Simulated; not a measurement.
# TiH2 (P1): convergence with wavefunction cutoff

Aim: find how far wavefunction cutoff must go before the results for TiH2 settle, at r2SCAN. This setting moves, with any that are tied to it; all else stays.

Everything below comes from runs of the program. Logs are shortened: lines on timing, memory, paths and dates and some standing lists are left out, and cuts for length are marked.

## (1) The cell of the first run

The typed cell holds 3 atoms: a = 3.106 Å, b = 3.106 Å, c = 3.106 Å, α = 118.15°, β = 118.15°, γ = 93.24°.

The cell isn't the ideal one: atoms moved at random, drawn with an rms of 0.05 Å.

## (2) With wavefunction cutoff 400 eV

File input.yaml:

```yaml
crystal:
  lattice:
    - [-1.5965, 1.5965, 2.1335]
    - [1.5965, -1.5965, 2.1335]
    - [1.5965, 1.5965, -2.1335]
  atoms:
    - { symbol: Ti, position: [0.003937, 0.000304, -0.013044] }
    - { symbol: H, position: [0.265315, 0.757879, 0.505131] }
    - { symbol: H, position: [0.75114, 0.256316, 0.507805] }
hamiltonian:
  xc: r2scan
  pseudopotentials: { kind: nc, accuracy: stringent }
kpoints:
  mp_grid: { grid: [8, 8, 8] }
scf:
  occupations: { method: gaussian, width: 0.05 }
output:
  forces: true
  stress: true
  eigenvalues: true
basis:
  ecutwfc: "400 eV"
```

Potentials or basis: PseudoDojo stringent (PBE files).

Launch:

```
$ dft run input.yaml --threads 2 --pin off --max-ram 5632MiB --backend cpu --events-out ev --progress --plain --runs-dir out
```

Output:

```text
Warning: basis.ecutwfc = 400 eV is below the records' recommended 1142.878222 eV, and the density's cutoff is lower with it unless basis.ecutrho_ratio is high enough to keep the records' density cutoff: compare with a run at a higher cutoff
Warning: The stringent table, which hamiltonian.pseudopotentials names, holds the potential of the library's standard table for Ti, H (one content_sha256, or a second file that the publisher made of the same generator input, which states another). The run takes no other species from the library, so that hamiltonian.pseudopotentials.accuracy: standard would change no potential of it. The deck needs no change, but a comparison with a run at hamiltonian.pseudopotentials.accuracy: standard does not test the potential of Ti, H. With hamiltonian.pseudopotentials.accuracy and source left out a run reads another potential of Ti, H, from this project's own files. To test it, run on another potential, such as that of hamiltonian.pseudopotentials: {kind: paw}
Warning: hamiltonian.xc reads the kinetic-energy density τ on the library's norm-conserving files, and those of Ti, H were made for PBE. This build holds files of Ti, H that were made for r²SCAN, which a deck under this functional can read where it names no table (hamiltonian.pseudopotentials.accuracy or source), types no xc_functional and has no exact exchange, max_exx_coeff or level of output.embedding that keeps them out. To compare such runs, type hamiltonian.pseudopotentials: {kind: paw, frozen_core: stored} on both or, where PAW refuses one, {kind: nc, accuracy: standard}
Warning: RAYON_NUM_THREADS=2 ignored (pool sized by the plan → 2); use --threads N
Engine: dft, x86_64-unknown-linux-gnu
Pseudopotentials: kind: nc
Pseudopotential: Ti, nc, valence charge 12, recommended cutoff 1142.878222 eV (normal), Ti.nc.paw (PseudoDojo's, or run here from an input of PseudoDojo's; its table is named by hamiltonian.pseudopotentials.accuracy)
Pseudopotential: H, nc, valence charge 1, recommended cutoff 979.609905 eV (normal), H.nc.paw (PseudoDojo's, or run here from an input of PseudoDojo's; its table is named by hamiltonian.pseudopotentials.accuracy)
Functional definition: r2SCAN
  parameter k0 = 0.174
  parameter k1 = 0.065
  parameter a1 = 4.9479
  exchange = r2scan_x(k0 = k0, k1 = k1, a1 = a1)
  correlation = r2scan_c
Crystal: 3 atoms, lattice volume = 21.752 Å³
Basis set: ecut = 400 eV, 395 PW (Γ), exchange–correlation on 96×96×96 points (64 copies of the dense FFT grid, shifted against one another)
Bands: 11, of which v1, the nominal top of the filled ones, is band 7 counted from 1 (6 counted from 0)
Symmetry: 1 space group operations
Space group: P1 (ITA 1), of the structure as read, at distance tolerance 2.8e-5 Å
k-points: 260 of 512 (time reversal used)
Non-local potential: Ti, projectors of the file, l = 0: 2, l = 1: 2, l = 2: 2
Non-local potential: H, projectors of the file, l = 0: 2, l = 1: 1
Initial density: superposition of atomic densities (chi_scale 0.1, normalization cell, long waves kept (reshape's long-wave potential 0.00 eV rms))
Initial wavefunctions: pseudopotential atomic-orbital guess
Functional: x = r2scan, c = r2scan; τ floored in thin density (d = 2e-4 eV/Å³)
SCF iter   1: F=—  HF=-1646.866461 eV  |F-HF|=—  |Δ(HF+E_count)|=         —  Δρ=1.91e-1  dr2=6.65e0  dr2_τ=1.25e1  ethr=3.10e-3  ⟨swp⟩=5.5  Hψ=17436  notcnv=0
preconditioner: auto → none  [metal: Δε(μ)=0.005 eV  Ē_g=10.668 eV  σ=0.050 eV  W_gap=0.05  n_scr=8 (ndim 8)  ℏωp=19.5 eV  f_vac=0.000  D(μ)=1.11/eV (n_scr^D=14)  sad-step TF]
SCF iter   2: F=—  HF=-1644.884264 eV  |F-HF|=—  |Δ(HF+E_count)|=    1.98e0  Δρ=9.17e-2  dr2=1.68e0  dr2_τ=1.85e-1  ethr=3.10e-3  ⟨swp⟩=3.0  Hψ=8429  notcnv=0
SCF iter   3: F=—  HF=-1644.334854 eV  |F-HF|=—  |Δ(HF+E_count)|=   5.49e-1  Δρ=1.31e-2  dr2=1.59e-2  dr2_τ=1.73e-2  ethr=3.10e-3  ⟨swp⟩=3.5  Hψ=7790  notcnv=0
SCF iter   4: F=—  HF=-1644.336890 eV  |F-HF|=—  |Δ(HF+E_count)|=   2.04e-3  Δρ=2.41e-3  dr2=3.40e-4  dr2_τ=3.62e-4  ethr=1.14e-4  ⟨swp⟩=2.5  Hψ=6380  notcnv=0
SCF iter   5: F=—  HF=-1644.337430 eV  |F-HF|=—  |Δ(HF+E_count)|=   5.40e-4  Δρ=3.17e-4  dr2=1.46e-5  dr2_τ=1.03e-5  ethr=2.43e-6  ⟨swp⟩=2.7  Hψ=4721  notcnv=0
SCF iter   6: F=—  HF=-1644.337428 eV  |F-HF|=—  |Δ(HF+E_count)|=   2.03e-6  Δρ=7.13e-5  dr2=6.08e-7  dr2_τ=4.93e-7  ethr=1.04e-7  ⟨swp⟩=2.9  Hψ=4830  notcnv=0
SCF iter   7: F=—  HF=-1644.337428 eV  |F-HF|=—  |Δ(HF+E_count)|=   7.03e-8  Δρ=2.69e-5  dr2=1.07e-7  dr2_τ=7.16e-8  ethr=7.14e-10  ⟨swp⟩=6.3  Hψ=15257  notcnv=0
SCF iter   8: F=-1644.337428 eV  HF=-1644.337428 eV  |F-HF|=1.11e-10  |Δ(HF+E_count)|=   1.98e-8  Δρ=2.99e-6  dr2=9.81e-10  dr2_τ=2.94e-10  ethr=7.14e-10  ⟨swp⟩=4.9  Hψ=9584  notcnv=0
SCF 1 converged in 8 iterations: F = -1644.337428 eV  dr2 = 9.81e-10
SCF converged after 8 iterations
Free energy (F): -1644.337428 eV
Harris-Foulkes:  -1644.337428 eV  (|F-HF|=1.11e-10)
Internal energy: -1644.335522 eV  (E = F + TS)
E sigma→0 (E₀):  -1644.336475 eV
Entropy (-TS):   -0.001905 eV (-0.635 meV/atom)
Fermi energy:    13.582867 eV
--- Per-component energies (eV) ---
  E_band       = -206.224608
  E_kinetic    = 627.971190
  E_local      = -1214.475417  (includes V_loc(G=0)·N_el)
  E_nonlocal   = 30.698172
  E_hartree    = 325.096959
  E_xc         = -259.839715
  E_vxc        = -322.423485  (∫ρ·V_xc dr)
  E_vtau       = 21.811461  (kinetic-family band-sum trace: ∫τ·v_τ [+ j·A + Jᵃ·Aᵃ] dr)
  E_ewald      = -1153.786712
  E_smearing   = -0.001905  (= −TS)
  E_closure    = 0.000000  (closes the sum)
  Σ components = -1644.337428   (vs F -1644.337428, Δ=0.00e0)
--- Forces (eV/Å), atoms counted from 1 ---
  atom   1  Ti     0.30044392     0.27903337    -0.16840833
  atom   2  H     -0.08804229    -0.18612474    -0.07228750
  atom   3  H     -0.21237011    -0.09287996     0.24069281
  max |Σ_I F_I| component: 3.15e-5 eV/Å
--- Stress (GPa, compression-positive) ---
        0.597212       0.076885       0.285351
        0.076885       3.088186       0.260886
        0.285351       0.260886      -2.109609
  P = ⅓ Tr σ = 0.5253 GPa (5.253 kbar)
--- Band table (eV; the first three rows and the last of 260) ---
  k-point 0: bands = ["-49.8568", "-25.4653", "-25.4629", "-25.4122", "1.0774", "12.4367", "13.0611", "13.3214", "13.6183", "15.1450", "16.0548"]
  k-point 1: bands = ["-49.7452", "-25.4535", "-25.4411", "-25.3815", "1.5730", "10.1384", "13.5768", "13.7783", "14.9722", "16.0956", "16.3690"]
  k-point 2: bands = ["-49.8326", "-25.6494", "-25.4938", "-25.4658", "2.9043", "8.0630", "12.9261", "14.2174", "14.4829", "16.3247", "19.7193"]
  k-point 259: bands = ["-49.8448", "-25.7854", "-25.5889", "-25.5872", "5.8455", "6.8920", "9.6490", "16.6107", "16.6419", "16.9569", "19.2500"]
```

Run time: 3.1 s. Hardware: 2 threads of AMD EPYC 9R14 (Zen 4), shared host; peak memory 0.37 GiB.

What came out:

```
Free energy            : -1644.3374 eV
Pressure               : 0.5 GPa
Largest force          : 0.443 eV/Å
Band gap on the k mesh : none (metal or under the smearing width)
```

## (3) With wavefunction cutoff 500 eV

input.yaml: that of step 2 with these lines changed.

```diff
@@ -21,2 +21,2 @@
 basis:
-  ecutwfc: "400 eV"
+  ecutwfc: "500 eV"
```

Potentials or basis: PseudoDojo stringent (PBE files).

Launch:

```
$ dft run input.yaml --threads 2 --pin off --max-ram 5632MiB --backend cpu --events-out ev --progress --plain --runs-dir out
```

Wall time 3.8 s (2 threads of AMD EPYC 9R14 (Zen 4), shared host); peak memory 0.38 GiB.

What came out:

```yaml
Free_energy: -1650.4673 eV
Pressure: -9.8 GPa
Largest_force: 0.297 eV/Å
Band_gap_on_the_k_mesh: none (metal or under the smearing width)
```

## (4) With wavefunction cutoff 600 eV

input.yaml: that of step 3 with these lines changed.

```diff
@@ -21,2 +21,2 @@
 basis:
-  ecutwfc: "500 eV"
+  ecutwfc: "600 eV"
```

Launch:

```
$ dft run input.yaml --threads 2 --pin off --max-ram 5632MiB --backend cpu --events-out ev --progress --plain --runs-dir out
```

Wall time 4.6 s (2 threads of AMD EPYC 9R14 (Zen 4), shared host); peak memory 0.42 GiB.

Results:

* Free energy: -1652.9118 eV
* Pressure: -0.2 GPa
* Largest force: 0.378 eV/Å
* Band gap on the k mesh: none (metal or under the smearing width)

## (5) With wavefunction cutoff 700 eV

input.yaml: that of step 4 with these lines changed.

```diff
@@ -21,2 +21,2 @@
 basis:
-  ecutwfc: "600 eV"
+  ecutwfc: "700 eV"
```

Launch:

```
$ dft run input.yaml --threads 2 --pin off --max-ram 5632MiB --backend cpu --events-out ev --progress --plain --runs-dir out
```

Run time: 6.1 s. Hardware: 2 threads of AMD EPYC 9R14 (Zen 4), shared host; peak memory 0.47 GiB.

Results:

```yaml
Free_energy: -1653.8853 eV
Pressure: -5.2 GPa
Largest_force: 0.369 eV/Å
Band_gap_on_the_k_mesh: none (metal or under the smearing width)
```

## (6) With wavefunction cutoff 850 eV

input.yaml: that of step 5 with these lines changed.

```diff
@@ -21,2 +21,2 @@
 basis:
-  ecutwfc: "700 eV"
+  ecutwfc: "850 eV"
```

Potentials or basis: PseudoDojo stringent (PBE files).

Launch:

```
$ dft run input.yaml --threads 2 --pin off --max-ram 5632MiB --backend cpu --events-out ev --progress --plain --runs-dir out
```

Wall time 7 s (2 threads of AMD EPYC 9R14 (Zen 4), shared host); peak memory 0.52 GiB.

It converged, with:

* Free energy: -1654.2705 eV
* Pressure: -3.5 GPa
* Largest force: 0.355 eV/Å
* Band gap on the k mesh: none (metal or under the smearing width)

## (7) With wavefunction cutoff 1000 eV

input.yaml: that of step 6 with these lines changed.

```diff
@@ -21,2 +21,2 @@
 basis:
-  ecutwfc: "850 eV"
+  ecutwfc: "1000 eV"
```

Launch:

```
$ dft run input.yaml --threads 2 --pin off --max-ram 5632MiB --backend cpu --events-out ev --progress --plain --runs-dir out
```

Run time: 11 s. Hardware: 2 threads of AMD EPYC 9R14 (Zen 4), shared host; peak memory 0.61 GiB.

It converged, with:

| Property | Result |
| --- | --- |
| Free energy | -1654.3217 eV |
| Pressure | -3.5 GPa |
| Largest force | 0.358 eV/Å |
| Band gap on the k mesh | none (metal or under the smearing width) |

## (8) With wavefunction cutoff 1200 eV

input.yaml: that of step 7 with these lines changed.

```diff
@@ -21,2 +21,2 @@
 basis:
-  ecutwfc: "1000 eV"
+  ecutwfc: "1200 eV"
```

Launch:

```
$ dft run input.yaml --threads 2 --pin off --max-ram 5632MiB --backend cpu --events-out ev --progress --plain --runs-dir out
```

Run time: 12 s. Hardware: 2 threads of AMD EPYC 9R14 (Zen 4), shared host; peak memory 0.65 GiB.

Results (log left out):

```yaml
Free_energy: -1654.3253 eV
Pressure: -3.5 GPa
Largest_force: 0.358 eV/Å
Band_gap_on_the_k_mesh: none (metal or under the smearing width)
```

## (9) With wavefunction cutoff 1400 eV

input.yaml: that of step 8 with these lines changed.

```diff
@@ -21,2 +21,2 @@
 basis:
-  ecutwfc: "1200 eV"
+  ecutwfc: "1400 eV"
```

Potentials or basis: PseudoDojo stringent (PBE files).

Launch:

```
$ dft run input.yaml --threads 2 --pin off --max-ram 5632MiB --backend cpu --events-out ev --progress --plain --runs-dir out
```

It took 15 s on 2 threads of AMD EPYC 9R14 (Zen 4), shared host; peak memory 0.75 GiB.

Results (log left out):

```
Free energy            : -1654.3258 eV
Pressure               : -3.5 GPa
Largest force          : 0.358 eV/Å
Band gap on the k mesh : none (metal or under the smearing width)
```

## (10) With wavefunction cutoff 1700 eV

input.yaml: that of step 9 with these lines changed.

```diff
@@ -21,2 +21,2 @@
 basis:
-  ecutwfc: "1400 eV"
+  ecutwfc: "1700 eV"
```

Launch:

```
$ dft run input.yaml --threads 2 --pin off --max-ram 5632MiB --backend cpu --events-out ev --progress --plain --runs-dir out
```

Run time: 20 s. Hardware: 2 threads of AMD EPYC 9R14 (Zen 4), shared host; peak memory 0.94 GiB.

Results (log left out):

```yaml
Free_energy: -1654.3264 eV
Pressure: -3.5 GPa
Largest_force: 0.358 eV/Å
Band_gap_on_the_k_mesh: none (metal or under the smearing width)
```

## (11) Result

| wavefunction cutoff | energy less the tightest run, at zero smearing (meV/atom) | pressure (GPa) | largest force (eV/Å) | SCF cycles | CPU time (s) | peak memory (GiB) |
| --- | --- | --- | --- | --- | --- | --- |
| 400 eV | 3329.68 | 0.53 | 0.443 | 8 | 5.6 | 0.37 |
| 500 eV | 1286.33 | -9.80 | 0.297 | 7 | 7.3 | 0.38 |
| 600 eV | 471.53 | -0.18 | 0.378 | 7 | 8.9 | 0.42 |
| 700 eV | 147.01 | -5.21 | 0.369 | 8 | 12 | 0.47 |
| 850 eV | 18.61 | -3.48 | 0.355 | 8 | 14 | 0.52 |
| 1000 eV | 1.56 | -3.52 | 0.358 | 8 | 21 | 0.61 |
| 1200 eV | 0.36 | -3.51 | 0.358 | 8 | 23 | 0.65 |
| 1400 eV | 0.20 | -3.51 | 0.358 | 8 | 28 | 0.75 |
| 1700 eV | 0.00 | -3.51 | 0.358 | 8 | 38 | 0.94 |

Against the tightest run, the energy stays within 1 meV/atom from 1200 eV on; the pressure stays within 0.1 GPa from 850 eV on; the largest force stays within 0.005 eV/Å from 850 eV on. The tightest run that finished is the yardstick and may itself not be fully converged.

Caveats: the meta-GGA runs on potentials made for a GGA; the potentials were made for another functional, which shifts forces and pressure.
